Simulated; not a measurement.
# A disordered cell of Ba2LaTaO6 beside its crystal

Level of theory: PBEsol, no spin polarisation, scalar-relativistic; plane waves to 420 eV (PAW set soft_2). The crystal was solved on a k mesh of 6×6×6 points, the disordered cell on 2×2×2.

The crystal, relaxed (space group 148):

```cif
data_structure
_symmetry_space_group_name_H-M 'R-3:H'
_symmetry_Int_Tables_number 148
_cell_length_a 6.1220
_cell_length_b 6.1220
_cell_length_c 14.6557
_cell_angle_alpha 90.000
_cell_angle_beta 90.000
_cell_angle_gamma 120.000
_cell_volume 475.68
loop_
_atom_site_label
_atom_site_type_symbol
_atom_site_symmetry_multiplicity
_atom_site_Wyckoff_symbol
_atom_site_fract_x
_atom_site_fract_y
_atom_site_fract_z
_atom_site_occupancy
Ba1 Ba 6 c 0.33333 0.66667 0.41342 1
La1 La 3 a 0.00000 0.00000 0.00000 1
O1 O 18 f 0.63266 0.75137 0.08818 1
Ta1 Ta 3 b 0.33333 0.66667 0.16667 1
```

20 atoms were packed at random into a cubic cell of 22 % more volume than the crystal, run there for 480 fs with a thermostat set to 3300 K, cooled for 480 fs (to 530 K at the end) and relaxed with the volume free. That is too short for the atoms to find their places (mean square shift in the hot run: Ba 0.9, La 0.1, Ta 0.6, O 1.8 Å²), so the result is one frozen random packing, not an equilibrated glass.

| neighbours | within (Å) | crystal, mean (range) | disordered, mean (range) | mean distance, crystal (Å) | mean distance, disordered (Å) |
| --- | --- | --- | --- | --- | --- |
| O around Ta | 2.60 | 6.0 | 5.0 | 2.00 | 1.97 |
| O around La | 3.08 | 6.0 | 5.0 | 2.37 | 2.38 |
| O around Ba | 3.47 | 12.0 | 7.0 (6 to 8) | 3.06 | 2.76 |

The disordered cell lies 0.24 eV an atom above the crystal and takes 20 % more volume. That lies within a few per cent of the volume it was packed at and isn't the density of an equilibrated glass. Its gap on the mesh is 2.65 eV, against 3.71 eV in the crystal. Bader charges: Ba 1.51 to 1.54 e, La 1.93 to 1.94 e, Ta 2.69 to 2.70 e, O -1.37 to -1.20 e.

The disordered cell:

```
Ba2LaTaO6 disordered
1.0
     7.2505    0.0000    0.0000
     0.0000    7.2505    0.0000
     0.0000    0.0000    7.2505
Ba La O Ta
4 2 12 2
Direct
  0.3724 0.5211 0.5048
  0.1546 0.2980 0.9230
  0.6432 0.9747 0.4154
  0.9170 0.7519 0.8058
  0.1296 0.9756 0.3100
  0.8921 0.5457 0.3008
  0.1029 0.2927 0.2855
  0.7883 0.3953 0.9758
  0.6925 0.6369 0.5005
  0.1872 0.9605 0.9653
  0.4016 0.7740 0.2314
  0.5975 0.8942 0.8097
  0.4916 0.2477 0.6939
  0.8782 0.1113 0.7309
  0.8806 0.8430 0.1858
  0.3107 0.6145 0.8721
  0.0916 0.7288 0.4964
  0.5249 0.1055 0.0815
  0.4047 0.8298 0.9768
  0.6673 0.1869 0.8685
```

Caveats: relaxed at the zone centre alone, so forces of up to 0.2 eV/Å are left on the mesh used here; the cell was held cubic, which leaves uneven stresses of up to 2.8 GPa; one small cell; the crystal itself isn't shown to be the stable phase.

Wall-clock times, where recorded: PBEsol single point (20 atoms), 28 s; PBEsol cell relaxation (2 runs, 10 to 20 atoms), 29 to 32 s each; PBEsol dynamics run (2 runs, 20 atoms), 3.4 to 3.6 min each. They ran on 8 threads of Arm Neoverse V2. Launch command: `dft run input.yaml --threads 8 --pin off --max-ram 14336MiB --backend cpu --events-out ev --progress --plain --runs-dir out`. Each time covers all that its run computed. The hosts were shared with other jobs. The program was a development build.
